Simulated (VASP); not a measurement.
# BaO (P6_3/mmc) in VASP: Born charges and dielectric tensor with LDA

Aim: the Born charges and dielectric tensor of BaO with LDA.

All numbers are computed with VASP 6.6.1; they aren't measurements. Logs are shortened: lines on timing, memory, paths and dates and some standing lists are left out, and cuts for length are marked.

**1. The crystal as given**

Symmetry: P6_3/mmc, No. 194, hexagonal system. The conventional cell has a = 3.741 Å, b = 3.741 Å, c = 6.519 Å, α = 90.00°, β = 90.00°, γ = 120.00°. Ba (site symmetry -6m2) is surrounded by 6 O at 2.71 Å. O (site symmetry -3m) is surrounded by 6 Ba at 2.71 Å.

The cell comes from a database or a generator and needn't be the stable form of this composition.

**2. Born charges and dielectric tensor, LDA**

Input file INCAR:

```
PREC = Accurate
ENCUT = 600
EDIFF = 1E-8
ISMEAR = 0
SIGMA = 0.02
LREAL = False
LASPH = True
NELM = 100
ALGO = Normal
ISIF = 2
LWAVE = False
LCHARG = False
LEPSILON = True
IBRION = 8
NSW = 1
```

Input file KPOINTS:

```
Automatic mesh
0
Gamma
  9 9 4
```

Input file POSCAR:

```
BaO
1.0
    3.7406700000      0.0000000000      0.0000000000
   -1.8703300000      3.2395100000      0.0000000000
    0.0000000000      0.0000000000      6.5194200000
Ba O
2 2
Direct
    0.3333300000      0.6666700000      0.2500000000
    0.6666700000      0.3333300000      0.7500000000
    0.0000000000      0.0000000000      0.5000000000
    0.0000000000      0.0000000000      1.0000000000
```

Potentials or basis: VASP PAW LDA potentials, release 64 (Ba_sv, O).

Run with:

```sh
> cat potpaw_LDA.64/Ba_sv/POTCAR potpaw_LDA.64/O/POTCAR > POTCAR
> mpirun -np 1 vasp_std > vasp.out
```

OUTCAR:

```text
PREC = Accurate
   ENCUT = 600
   EDIFF = 1E-8
   ISMEAR = 0
   LREAL = False
   LASPH = True
   NELM = 100
   ISIF = 2
   LEPSILON = True
   IBRION = 8
   NSW = 1

 ion  position               nearest neighbor table
   1  0.333  0.667  0.250-   3 2.71   4 2.71   3 2.71   4 2.71   3 2.71   4 2.71   2 3.91   2 3.91
                             2 3.91   2 3.91   2 3.91   2 3.91
   2  0.667  0.333  0.750-   3 2.71   4 2.71   3 2.71   4 2.71   3 2.71   4 2.71   1 3.91   1 3.91
                             1 3.91   1 3.91   1 3.91   1 3.91
   3  0.000  0.000  0.500-   1 2.71   2 2.71   1 2.71   2 2.71   2 2.71   1 2.71
   4  0.000  0.000  0.000-   1 2.71   2 2.71   1 2.71   2 2.71   2 2.71   1 2.71

  LATTYP: Found a hexagonal cell.
 ALAT       =     3.7406700000
 C/A-ratio  =     1.7428482063

  Lattice vectors:

 A1 = (   3.7406700000,   0.0000000000,   0.0000000000)
 A2 = (  -1.8703300000,   3.2395100000,   0.0000000000)
 A3 = (   0.0000000000,   0.0000000000,   6.5194200000)

Analysis of symmetry for initial positions (statically):
=====================================================================
 Subroutine PRICEL returns:
 Original cell was already a primitive cell.

 Routine SETGRP: Setting up the symmetry group for a
 hexagonal supercell.

 Subroutine GETGRP returns: Found  8 space group operations
 (whereof  4 operations were pure point group operations)
 out of a pool of 24 trial point group operations.

The static configuration has the point symmetry C_2h.
 The point group associated with its full space group is D_2h.

Analysis of symmetry for dynamics (positions and initial velocities):
=====================================================================
 Subroutine PRICEL returns:
 Original cell was already a primitive cell.

 Routine SETGRP: Setting up the symmetry group for a
 hexagonal supercell.

 Subroutine GETGRP returns: Found  8 space group operations
 (whereof  4 operations were pure point group operations)
 out of a pool of 24 trial point group operations.

The dynamic configuration has the point symmetry C_2h.
 The point group associated with its full space group is D_2h.

 Subroutine INISYM returns: Found  8 space group operations
 (whereof  4 operations are pure point group operations),
 and found     1 'primitive' translations

----------------------------------------------------------------------------------------

                                     Primitive cell

  volume of cell :      79.0019

  direct lattice vectors                    reciprocal lattice vectors
     3.740670000  0.000000000  0.000000000     0.267331788  0.154343917  0.000000000
    -1.870330000  3.239510000  0.000000000     0.000000000  0.308688660  0.000000000
     0.000000000  0.000000000  6.519420000     0.000000000  0.000000000  0.153387878

  length of vectors
     3.740670000  3.740662956  6.519420000     0.308688078  0.308688660  0.153387878

  position of ions in fractional coordinates (direct lattice)
     0.333330000  0.666670000  0.250000000
     0.666670000  0.333330000  0.750000000
     0.000000000  0.000000000  0.500000000
     0.000000000  0.000000000  0.000000000

  ion indices of the primitive-cell ions
   primitive index   ion index
                 1           1
                 2           2
                 3           3
                 4           4

----------------------------------------------------------------------------------------

 KPOINTS: Automatic mesh

Automatic generation of k-mesh.
 Grid dimensions read from file:
 generate k-points for:    9    9    4

 Generating k-lattice:

[... 706 lines left out ...]
  ---------------------------------------------------
  free energy    TOTEN  =        -0.84480970 eV

  energy without entropy =       -0.84480970

------------------------ aborting loop because EDIFF is reached ----------------------------------------

--------------------------------------- Ionic step        2  -------------------------------------------

------------------------ aborting loop because EDIFF is reached ----------------------------------------

--------------------------------------- Ionic step        3  -------------------------------------------

------------------------ aborting loop because EDIFF is reached ----------------------------------------

 PIEZOELECTRIC TENSOR FIELD DIRECTION 3  (e Angst)
 -----------------------------------------------------------------------------
    -0.00026 -0.00002  0.00000           ( -0.00003  0.00000  0.00000)
    -0.00002 -0.00029  0.00000           (  0.00000 -0.00003  0.00000)
     0.00000  0.00000 -0.00187           (  0.00000  0.00000 -0.00006)

 PIEZOELECTRIC TENSOR FIELD DIRECTION 3  (C/m^2)
 -----------------------------------------------------------------------------
    -0.00005 -0.00001  0.00000
    -0.00001 -0.00006  0.00000
     0.00000  0.00000 -0.00038

[... ionic steps 4 to 9 ...]

--------------------------------------- Ionic step       10  -------------------------------------------

------------------------ aborting loop because EDIFF is reached ----------------------------------------

[... ionic steps 11 to 11 ...]

--------------------------------------- Ionic step       12  -------------------------------------------

 Free energy of the ion-electron system (eV)
  ---------------------------------------------------
  ---------------------------------------------------
  free energy    TOTEN  =        -0.37181563 eV

  energy without entropy =       -0.37181563

------------------------ aborting loop because EDIFF is reached ----------------------------------------

 INTERNAL STRAIN TENSOR  FOR ION    3  DIRECTION 3   (eV/Angst):
 -----------------------------------------------------------------------------
     0.00107 -0.00357 -0.00438
    -0.00357 -0.00306  0.00253
    -0.00436  0.00252  0.00706

 MACROSCOPIC STATIC DIELECTRIC TENSOR (including local field effects in DFT)
 ------------------------------------------------------
           4.643728    -0.000018     0.000000
          -0.000018     4.643683     0.000000
          -0.000000     0.000000     4.989017
 ------------------------------------------------------

 PIEZOELECTRIC TENSOR (including local field effects)  for field in x, y, z        (e  Angst)
          XX          YY          ZZ          XY          YZ          ZX
  --------------------------------------------------------------------------------
  x     0.00000     0.00000     0.00000     0.00000     0.00000     0.00000
  y     0.00000     0.00000     0.00000     0.00000     0.00000     0.00000
  z     0.00000     0.00000     0.00000     0.00000     0.00000     0.00000

 PIEZOELECTRIC TENSOR (including local field effects)  for field in x, y, z        (C/m^2)
          XX          YY          ZZ          XY          YZ          ZX
  --------------------------------------------------------------------------------
  x     0.00000     0.00000     0.00000     0.00000     0.00000     0.00000
  y     0.00000     0.00000     0.00000     0.00000     0.00000     0.00000
  z     0.00000     0.00000     0.00000     0.00000     0.00000     0.00000

 BORN EFFECTIVE CHARGES (including local field effects) (in |e|, cummulative output)
 ---------------------------------------------------------------------------------
 ion    1
    1     2.42311    -0.00002     0.00000
    2    -0.00002     2.42308     0.00000
    3     0.00000     0.00000     2.97750
 ion    2
    1     2.42311    -0.00002     0.00000
    2    -0.00002     2.42308     0.00000
    3     0.00000     0.00000     2.97750
 ion    3
    1    -2.42311     0.00002     0.00000
    2     0.00002    -2.42308    -0.00000
    3     0.00001    -0.00001    -2.97750
 ion    4
    1    -2.42311     0.00002    -0.00000
    2     0.00002    -2.42308     0.00000
    3    -0.00001     0.00001    -2.97750

 INTERNAL STRAIN TENSOR FOR ION    4 for displacements in x,y,z  (eV/Angst):
          X           Y           Z          XY          YZ          ZX
  --------------------------------------------------------------------------------
  x     0.00000     0.00000     0.00000     0.00000     0.00000     0.00000
  y     0.00000     0.00000     0.00000     0.00000     0.00000     0.00000
  z     0.00000     0.00000     0.00000     0.00000     0.00000     0.00000

 SECOND DERIVATIVES (NOT SYMMETRIZED)
 ------------------------------------
               1X          1Y          1Z          2X          2Y          2Z          3X          3Y          3Z          4X          4Y          4Z
  1X    -3.563567    0.001157    0.000000    0.570543    0.000334    0.000000    1.496512   -0.000746    0.000351    1.496512   -0.000746   -0.000351
  1Y     0.001157   -3.562213    0.000000    0.000334    0.570927    0.000000   -0.000746    1.495643   -0.000203   -0.000746    1.495643    0.000203
  1Z    -0.000000    0.000000   -8.422229    0.000000    0.000000    7.000102    0.001704   -0.000984    0.711064   -0.001704    0.000984    0.711064
  2X     0.570543    0.000334    0.000000   -3.563567    0.001157    0.000000    1.496512   -0.000746    0.000351    1.496512   -0.000746   -0.000351
  2Y     0.000334    0.570927    0.000000    0.001157   -3.562213    0.000000   -0.000746    1.495643   -0.000203   -0.000746    1.495643    0.000203
  2Z     0.000000    0.000000    7.000102   -0.000000    0.000000   -8.422229    0.001704   -0.000984    0.711064   -0.001704    0.000984    0.711064
  3X     1.506168   -0.000842   -0.000097    1.506168   -0.000842   -0.000097   -2.539319    0.001464    0.000227   -0.473017    0.000221   -0.000032
  3Y    -0.000842    1.505188    0.000056   -0.000842    1.505188    0.000056    0.001464   -2.537616   -0.000131    0.000221   -0.472759    0.000018
  3Z     0.000252   -0.000146    0.707607    0.000252   -0.000146    0.707607   -0.000139    0.000080   -6.314714   -0.000366    0.000211    4.899500
  4X     1.506168   -0.000842    0.000097    1.506168   -0.000842    0.000097   -0.473017    0.000221    0.000032   -2.539319    0.001464   -0.000227
  4Y    -0.000842    1.505188   -0.000056   -0.000842    1.505188   -0.000056    0.000221   -0.472759   -0.000018    0.001464   -2.537616    0.000131
  4Z    -0.000252    0.000146    0.707607   -0.000252    0.000146    0.707607    0.000366   -0.000211    4.899500    0.000139   -0.000080   -6.314714

 Eigenvectors and eigenvalues of the dynamical matrix
 ----------------------------------------------------

   1 f  =   13.088056 THz    82.234682 2PiTHz  436.570562 cm-1    54.127827 meV
             X         Y         Z           dx          dy          dz
     -0.000015  2.159684  1.629855     0.000015   -0.000008   -0.000000
      1.870355  1.079826  4.889565     0.000015   -0.000008   -0.000000
      0.000000  0.000000  3.259710    -0.000012    0.000007   -0.707107
      0.000000  0.000000  0.000000    -0.000012    0.000007    0.707107
[... 71 lines left out ...]
  12 f/i=    0.007069 THz     0.044416 2PiTHz    0.235797 cm-1     0.029235 meV
             X         Y         Z           dx          dy          dz
     -0.000015  2.159684  1.629855    -0.579751    0.334684   -0.000000
      1.870355  1.079826  4.889565    -0.579751    0.334684   -0.000000
      0.000000  0.000000  3.259710    -0.197252    0.113871   -0.000011
      0.000000  0.000000  0.000000    -0.197252    0.113871    0.000011

--------------------------------------------------------------------------------------------------------

 MACROSCOPIC STATIC DIELECTRIC TENSOR IONIC CONTRIBUTION
 ------------------------------------------------------
           8.957659     0.004592     0.000000
           0.004592     8.962917    -0.000000
           0.000000    -0.000000    28.627268
 ------------------------------------------------------

 ELASTIC MODULI CONTR FROM IONIC RELAXATION (kBar)
 Direction    XX          YY          ZZ          XY          YZ          ZX
 --------------------------------------------------------------------------------
 XX          -1.4496      1.4390     -0.0009      0.0254      0.0000     -0.0000
 YY           1.4390     -1.4286      0.0008     -0.0072     -0.0000      0.0000
 ZZ          -0.0009      0.0008     -0.0000      0.0015     -0.0000      0.0000
 XY           0.0254     -0.0072      0.0015     -1.3817      0.0000     -0.0000
 YZ           0.0000     -0.0000     -0.0000      0.0000     -0.0000      0.0000
 ZX          -0.0000      0.0000      0.0000     -0.0000      0.0000     -0.0000
 --------------------------------------------------------------------------------

 PIEZOELECTRIC TENSOR IONIC CONTR  for field in x, y, z        (C/m^2)
          XX          YY          ZZ          XY          YZ          ZX
  --------------------------------------------------------------------------------
  x     0.00000    -0.00000     0.00000     0.00000     0.00000    -0.00000
  y     0.00000    -0.00000     0.00000     0.00000     0.00000    -0.00000
  z     0.00000    -0.00000     0.00000    -0.00000     0.00000    -0.00000
```

Run time: 34 min. Hardware: 1 thread of Intel Xeon 6975P-C (Granite Rapids), shared host; peak memory 0.81 GiB.

What came out:

```yaml
Band_gap_on_the_k_mesh: 2.31 eV, indirect (least direct gap 2.34 eV)
Electronic_dielectric_tensor_diagonal: 4.64, 4.64, 4.99
Born_charges_mean_of_the_diagonal: Ba +2.61; O -2.61 e
Highest_phonon_frequency_at_Γ_LO-TO_splitting_left_out: 437 cm⁻¹
```

Levels at points of the mesh, in eV from the valence-band top:
```csv
k point,band 13,band 14,band 15,band 16,band 17,band 18,band 19,band 20
"(0.00, 0.00, 0.00)",-1.11,-0.98,-0.98,0.00,3.28,3.92,4.06,5.20
"(0.00, 0.00, 0.50)",-1.09,-1.09,-1.09,-1.09,4.09,4.09,5.76,5.76
```

Phonon frequencies in cm⁻¹ (negative: imaginary):
```csv
q point,frequencies
"(0.000, 0.000, 0.000)",0 0 0 90 90 164 175 187 187 239 239 437
```

Electronic dielectric tensor:
```
4.64 0.00 0.00
0.00 4.64 0.00
0.00 0.00 4.99
```

Born effective charge tensors (e):
atom 1, Ba
```
2.42 0.00 0.00
0.00 2.42 0.00
0.00 0.00 2.98
```
atom 2, Ba
```
2.42 0.00 0.00
0.00 2.42 0.00
0.00 0.00 2.98
```
atom 3, O
```
-2.42  0.00  0.00
 0.00 -2.42  0.00
 0.00  0.00 -2.98
```
atom 4, O
```
-2.42  0.00  0.00
 0.00 -2.42  0.00
 0.00  0.00 -2.98
```

Caveat: spin-orbit coupling is left out, which moves the levels of the heavy elements; an odd mesh through Γ misses points on the zone boundary, where band edges often lie.
